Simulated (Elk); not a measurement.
# KI (Fm-3m) in Elk: further runs

One crystal, KI, is run at these levels: PBE; tasks: bands dos.

Everything below comes from runs of Elk 11.2.3 (patched build). Logs are shortened: lines on timing, memory, paths and dates and some standing lists are left out, and cuts for length are marked.

**Measured values to compare with.**

A printed reference work, monograph reports, for a bulk crystal of KI: band gap 6.32 eV.

The runs below are set against these values where they give the same quantity.

## 1. The structure

It takes space group Fm-3m (No. 225, cubic). The conventional cell has a = 7.066 Å, b = 7.066 Å, c = 7.066 Å, α = 90.00°, β = 90.00°, γ = 90.00°. I (site symmetry m-3m) has 6 K at 3.53 Å as nearest neighbours. Around K (site symmetry m-3m) lie 6 I at 3.53 Å.

## 2. Bands dos, PBE

elk.in reads:

```
tasks
  0
  21
  10
  33
  43
  53

xctype
  20

rgkmax
  10.0

gmaxvr
  20.0

lmaxapw
  10

lmaxo
  8

nrmtscf
  1.5

nxlo
  2

lorbcnd
  .true.

nempty
  8

epspot
  1e-06

epsengy
  1e-05

maxscl
  120

stype
  3

swidth
  0.001837466

solscf
  1

wplot
  200 100 1
  -0.6 0.5

plot1d
  10 80
  0.0 0.0 0.0
  0.5 0.0 0.5
  0.5 0.25 0.75
  0.375 0.375 0.75
  0.0 0.0 0.0
  0.5 0.5 0.5
  0.625 0.25 0.625
  0.5 0.25 0.75
  0.5 0.5 0.5
  0.375 0.375 0.75

plot3d
  0 0 0
  1 0 0
  0 1 0
  0 0 1
  25 25 25

tshift
  .false.

sppath
  './'

avec
  0.00000000000 6.67597720992 6.67597720992
  6.67597720992 0.00000000000 6.67597720992
  6.67597720992 6.67597720992 0.00000000000

atoms
  2
  'I.in'
  1
  0.5000000000 0.5000000000 0.5000000000   0.000 0.000 0.000
  'K.in'
  1
  0.0000000000 0.0000000000 0.0000000000   0.000 0.000 0.000

ngridk
  5 5 5
```

I.in reads:

```
 'I'                                        : spsymb
 'iodine'                                   : spname
  -53.0000                                  : spzn
   231332.6972                              : spmass
  0.274721E-06    2.6000    38.8784    600    : rminsp, rmt, rmaxsp, nrmt
  17                                        : nstsp
   1   0   1   2.00000  T                   : nsp, lsp, ksp, occsp, spcore
   2   0   1   2.00000  T
   2   1   1   2.00000  T
   2   1   2   4.00000  T
   3   0   1   2.00000  T
   3   1   1   2.00000  T
   3   1   2   4.00000  T
   3   2   2   4.00000  T
   3   2   3   6.00000  T
   4   0   1   2.00000  T
   4   1   1   2.00000  T
   4   1   2   4.00000  T
   4   2   2   4.00000  F
   4   2   3   6.00000  F
   5   0   1   2.00000  F
   5   1   1   2.00000  F
   5   1   2   3.00000  F
   1                                        : apword
    0.1500   0  F                           : apwe0, apwdm, apwve
   0                                        : nlx
   5                                        : nlorb
   0   2                                    : lorbl, lorbord
    0.1500   0  F                           : lorbe0, lorbdm, lorbve
    0.1500   1  F
   1   2                                    : lorbl, lorbord
    0.1500   0  F                           : lorbe0, lorbdm, lorbve
    0.1500   1  F
   2   2                                    : lorbl, lorbord
    0.1500   0  F                           : lorbe0, lorbdm, lorbve
    0.1500   1  F
   2   2                                    : lorbl, lorbord
    0.1500   0  F                           : lorbe0, lorbdm, lorbve
   -1.8184   0  T
   0   2                                    : lorbl, lorbord
    0.1500   0  F                           : lorbe0, lorbdm, lorbve
   -0.6456   0  T
```

K.in reads:

```
 'K'                                        : spsymb
 'potassium'                                : spname
  -19.0000                                  : spzn
   71271.84090                              : spmass
  0.458831E-06    2.4000    60.4167    500    : rminsp, rmt, rmaxsp, nrmt
   8                                        : nstsp
   1   0   1   2.00000  T                   : nsp, lsp, ksp, occsp, spcore
   2   0   1   2.00000  T
   2   1   1   2.00000  T
   2   1   2   4.00000  T
   3   0   1   2.00000  F
   3   1   1   2.00000  F
   3   1   2   4.00000  F
   4   0   1   1.00000  F
   1                                        : apword
    0.1500   0  F                           : apwe0, apwdm, apwve
   0                                        : nlx
  5    : nlorb
   0   2                                    : lorbl, lorbord
    0.1500   0  F                           : lorbe0, lorbdm, lorbve
    0.1500   1  F
   1   2                                    : lorbl, lorbord
    0.1500   0  F                           : lorbe0, lorbdm, lorbve
    0.1500   1  F
   0   2                                    : lorbl, lorbord
    0.1500   0  F                           : lorbe0, lorbdm, lorbve
   -1.2928   0  T
   1   2                                    : lorbl, lorbord
    0.1500   0  F                           : lorbe0, lorbdm, lorbve
   -0.6889   0  T
   2   2
    0.3000   0  F
    0.3000   1  F
```

Potentials or basis: APW+lo converged.

Launch:

```bash
$ OMP_NUM_THREADS=2 elk
```

INFO.OUT:

```text
┌─────────────────────────┐
│ Elk code version 11.2.3 │
└─────────────────────────┘

All units are atomic (Hartree, Bohr, etc.)

┌─────────────────────────────────────────────────┐
│ Ground-state run starting from atomic densities │
└─────────────────────────────────────────────────┘

Lattice vectors :
   0.000000000       6.675977210       6.675977210
   6.675977210       0.000000000       6.675977210
   6.675977210       6.675977210       0.000000000

Reciprocal lattice vectors :
 -0.4705816924      0.4705816924      0.4705816924
  0.4705816924     -0.4705816924      0.4705816924
  0.4705816924      0.4705816924     -0.4705816924

Unit cell volume      :    595.0788732
Brillouin zone volume :   0.4168358593

Muffin-tin inner radius fraction :   0.1000000000E-01

Nuclei treated as point charges

Species : 1 (I)
 parameters loaded from : I.in
 name : iodine
 nuclear charge    :   -53.00000000
 electronic charge :    53.00000000
 atomic mass :    231332.6972
 muffin-tin radius :    2.600000000
 number of radial points in muffin-tin :    897
 inner part over the whole radius :   0.9918220294E-02
 number on inner part of muffin-tin    :    646
 approximate nuclear radius :   0.9002358621E-04
 number of mesh points to nuclear radius :    338
 atomic positions (lattice), magnetic fields (Cartesian) :
  1 :   0.50000000  0.50000000  0.50000000    0.00000000  0.00000000  0.00000000

Species : 2 (K)
 parameters loaded from : K.in
 name : potassium
 nuclear charge    :   -19.00000000
 electronic charge :    19.00000000
 atomic mass :    71271.84090
 muffin-tin radius :    2.400000000
 number of radial points in muffin-tin :    749
 inner part over the whole radius :   0.9995722189E-02
 number on inner part of muffin-tin    :    532
 approximate nuclear radius :   0.6514746337E-04
 number of mesh points to nuclear radius :    254
 atomic positions (lattice), magnetic fields (Cartesian) :
  1 :   0.00000000  0.00000000  0.00000000    0.00000000  0.00000000  0.00000000

Total number of atoms per unit cell :    2
Total muffin-tin volume :    131.5280124
 ratio of muffin-tin to unit cell volume :   0.2210261838

Spin treatment :
 spin-unpolarised

Number of Bravais lattice symmetries :   48
Number of crystal symmetries         :   48
Crystal has inversion symmetry
Real symmetric eigensolver will be used

k-point grid :      5     5     5
k-point offset :    0.000000000       0.000000000       0.000000000
[... 67 lines left out ...]
 nuclear-nuclear             :     -626.45266299611
 electron-nuclear            :     -17511.036412738
 Madelung                    :     -9378.2068544301
 xc potential                :     -288.27110381066
 exchange                    :     -211.55785872623
 correlation                 :     -3.6139125292968
 electron entropic           :    -0.42156320702931E-11
 total energy                :     -7721.7446706501
[... 9 lines left out ...]
Charges :
 core                        :    46.00000000
 valence                     :    26.00000000
 interstitial                :    3.416089150
 muffin-tins (core leakage)
  species : 1 (I)
   atom 1                    :    51.02914764     (  0.1998505815E-03)
  species : 2 (K)
   atom 1                    :    17.55476321     ( -0.6303856068E-06)
 total in muffin-tins        :    68.58391085
 total calculated charge     :    71.99979849
 total charge                :    72.00000000
 error                       :   0.2015121598E-03

┌─────────────────┐
│ Loop number : 2 │
└─────────────────┘

Energies :
 Fermi                       :    -0.52531103739006E-01
 sum of occupied eigenvalues :     -4697.0736654822
 electron kinetic            :      8149.7759005129
 core electron kinetic       :      7925.8408739593
 Coulomb                     :     -15658.704296605
 Coulomb potential           :     -12561.019187634
 nuclear-nuclear             :     -626.45266299611
 electron-nuclear            :     -17511.008713690
 Madelung                    :     -9378.1947027881
 xc potential                :     -285.83037836126
 exchange                    :     -211.55748360316
 correlation                 :     -3.6139107129903
 electron entropic           :    -0.42153401178706E-11
 total energy                :     -7724.0997904083
[... 9 lines left out ...]
Charges :
 core                        :    46.00000000
 valence                     :    26.00000000
 interstitial                :    3.416461134
 muffin-tins (core leakage)
  species : 1 (I)
   atom 1                    :    51.02837126     (  0.1998720547E-03)
  species : 2 (K)
   atom 1                    :    17.55516761     ( -0.6303812530E-06)
 total in muffin-tins        :    68.58353887
 total calculated charge     :    71.99979847
 total charge                :    72.00000000
 error                       :   0.2015316250E-03

RMS change in Kohn-Sham potential (target) :   0.2111155776     (  0.1000000000E-05)
Absolute change in total energy (target)   :    2.355119758     (  0.1000000000E-04)

[... 13 loops left out; their totals and residuals stand in TOTENERGY.OUT and RMSDVS.OUT ...]

┌──────────────────┐
│ Loop number : 16 │
└──────────────────┘

Energies :
 Fermi                       :     0.54894038687219E-01
 sum of occupied eigenvalues :     -4689.2786361357
 electron kinetic            :      8151.8446596131
 core electron kinetic       :      7926.9756830573
 Coulomb                     :     -15657.996193918
 Coulomb potential           :     -12560.640050028
 nuclear-nuclear             :     -626.45266299611
 electron-nuclear            :     -17509.549312823
 Madelung                    :     -9377.6761689047
 xc potential                :     -280.48324572129
 exchange                    :     -211.54055066433
 correlation                 :     -3.6140744330378
 electron entropic           :    -0.41922259676327E-11
 total energy                :     -7721.3061594027
[... 9 lines left out ...]
Charges :
 core                        :    46.00000000
 valence                     :    26.00000000
 interstitial                :    3.425050800
 muffin-tins (core leakage)
  species : 1 (I)
   atom 1                    :    50.98951251     (  0.1998873680E-03)
  species : 2 (K)
   atom 1                    :    17.58543669     ( -0.6291478254E-06)
 total in muffin-tins        :    68.57494920
 total calculated charge     :    71.99979865
 total charge                :    72.00000000
 error                       :   0.2013485699E-03

RMS change in Kohn-Sham potential (target) :   0.4905887907E-08 (  0.1000000000E-05)
Absolute change in total energy (target)   :   0.4960606930E-05 (  0.1000000000E-04)

Convergence targets achieved

┌──────────────────┐
│ Loop number : 17 │
└──────────────────┘

Energies :
 Fermi                       :     0.54894039467047E-01
 sum of occupied eigenvalues :     -4689.2786361152
 electron kinetic            :      8151.8446596231
 core electron kinetic       :      7926.9756830338
 Coulomb                     :     -15657.996193926
 Coulomb potential           :     -12560.640050025
 nuclear-nuclear             :     -626.45266299611
 electron-nuclear            :     -17509.549312846
 Madelung                    :     -9377.6761689135
 xc potential                :     -280.48324571317
 exchange                    :     -211.54055066520
 correlation                 :     -3.6140744330595
 electron entropic           :    -0.41922259676327E-11
 total energy                :     -7721.3061594012
[... 9 lines left out ...]
Charges :
 core                        :    46.00000000
 valence                     :    26.00000000
 interstitial                :    3.425050801
 muffin-tins (core leakage)
  species : 1 (I)
   atom 1                    :    50.98951251     (  0.1998873685E-03)
  species : 2 (K)
   atom 1                    :    17.58543669     ( -0.6291473724E-06)
 total in muffin-tins        :    68.57494920
 total calculated charge     :    71.99979865
 total charge                :    72.00000000
 error                       :   0.2013485709E-03

┌──────────────────────────────┐
│ Self-consistent loop stopped │
└──────────────────────────────┘

Warning : core states of species 1 leak from the muffin-tin :   0.1998873685E-03

Wrote STATE.OUT
```

Wall time 2.1 min (2 threads of Arm Neoverse V1, shared host); peak memory 0.29 GiB.

Results:

| Item | Value |
| --- | --- |
| Free energy | -210107.4442 eV |
| Band gap on the k mesh | 3.97 eV, direct |
| Band gap along the path | 3.97 eV, direct |

Levels at the corners of the path, in eV from the valence-band top:
| point | band 9 | band 10 | band 11 | band 12 | band 13 | band 14 | band 15 | band 16 | band 17 | band 18 |
| --- | --- | --- | --- | --- | --- | --- | --- | --- | --- | --- |
| Γ | -11.98 | -10.50 | 0.00 | 0.00 | 0.00 | 3.97 | 6.51 | 6.51 | 6.51 | 7.23 |
| X | -12.00 | -10.36 | -1.00 | -0.37 | -0.37 | 4.94 | 5.77 | 8.11 | 8.71 | 8.81 |
| W | -12.01 | -10.30 | -0.73 | -0.73 | -0.60 | 6.47 | 6.47 | 6.65 | 8.19 | 8.84 |
| K | -11.99 | -10.31 | -0.85 | -0.75 | -0.38 | 5.62 | 6.64 | 7.62 | 8.28 | 8.52 |
| Γ | -11.98 | -10.50 | 0.00 | 0.00 | 0.00 | 3.97 | 6.51 | 6.51 | 6.51 | 7.23 |
| L | -11.98 | -10.23 | -1.32 | -0.34 | -0.34 | 5.53 | 7.71 | 8.16 | 8.16 | 8.69 |
| U | -11.99 | -10.31 | -0.85 | -0.75 | -0.38 | 5.62 | 6.64 | 7.62 | 8.28 | 8.52 |
| W | -12.01 | -10.30 | -0.73 | -0.73 | -0.60 | 6.47 | 6.47 | 6.65 | 8.19 | 8.84 |
| L | -11.98 | -10.23 | -1.32 | -0.34 | -0.34 | 5.53 | 7.71 | 8.16 | 8.16 | 8.69 |
| K | -11.99 | -10.31 | -0.85 | -0.75 | -0.38 | 5.62 | 6.64 | 7.62 | 8.28 | 8.52 |

States per cell in windows of 0.5 eV (zero at the valence-band top; states under -8 eV left out):
```tsv
from (eV)	total	I1_p	K2_d	I1_d	K2_s	K2_p	I1_s
-8.0	0.00	0.00	0.00	0.00	0.00	0.00	0.00
-7.5	0.00	0.00	0.00	0.00	0.00	0.00	0.00
-7.0	0.00	0.00	0.00	0.00	0.00	0.00	0.00
-6.5	0.00	0.00	0.00	0.00	0.00	0.00	0.00
-6.0	0.00	0.00	0.00	0.00	0.00	0.00	0.00
-5.5	0.00	0.00	0.00	0.00	0.00	0.00	0.00
-5.0	0.00	0.00	0.00	0.00	0.00	0.00	0.00
-4.5	0.00	0.00	0.00	0.00	0.00	0.00	0.00
-4.0	0.00	0.00	0.00	0.00	0.00	0.00	0.00
-3.5	0.00	0.00	0.00	0.00	0.00	0.00	0.00
-3.0	0.00	0.00	0.00	0.00	0.00	0.00	0.00
-2.5	0.00	0.00	0.00	0.00	0.00	0.00	0.00
-2.0	0.00	0.00	0.00	0.00	0.00	0.00	0.00
-1.5	0.80	0.40	0.00	0.00	0.01	0.01	0.00
-1.0	1.77	0.94	0.01	0.00	0.01	0.02	0.00
-0.5	3.42	2.02	0.02	0.00	0.00	0.02	0.00
0.0	0.01	0.01	0.00	0.00	0.00	0.00	0.00
0.5	0.00	0.00	0.00	0.00	0.00	0.00	0.00
1.0	0.00	0.00	0.00	0.00	0.00	0.00	0.00
1.5	0.00	0.00	0.00	0.00	0.00	0.00	0.00
2.0	0.00	0.00	0.00	0.00	0.00	0.00	0.00
2.5	0.00	0.00	0.00	0.00	0.00	0.00	0.00
3.0	0.00	0.00	0.00	0.00	0.00	0.00	0.00
3.5	0.00	0.00	0.00	0.00	0.00	0.00	0.00
4.0	0.01	0.00	0.00	0.00	0.00	0.00	0.00
4.5	0.08	0.00	0.00	0.00	0.00	0.00	0.01
5.0	0.39	0.02	0.02	0.01	0.01	0.00	0.02
5.5	1.49	0.06	0.10	0.07	0.02	0.02	0.04
6.0	0.91	0.05	0.07	0.05	0.03	0.01	0.02
6.5	1.25	0.08	0.12	0.07	0.04	0.01	0.02
7.0	1.46	0.08	0.18	0.10	0.03	0.02	0.00
7.5	1.47	0.05	0.25	0.11	0.02	0.03	0.00
```

Caveat: spin-orbit coupling is left out, which moves the levels of the heavy elements; some core charge leaks from the spheres.

[end of part 1 of 2]
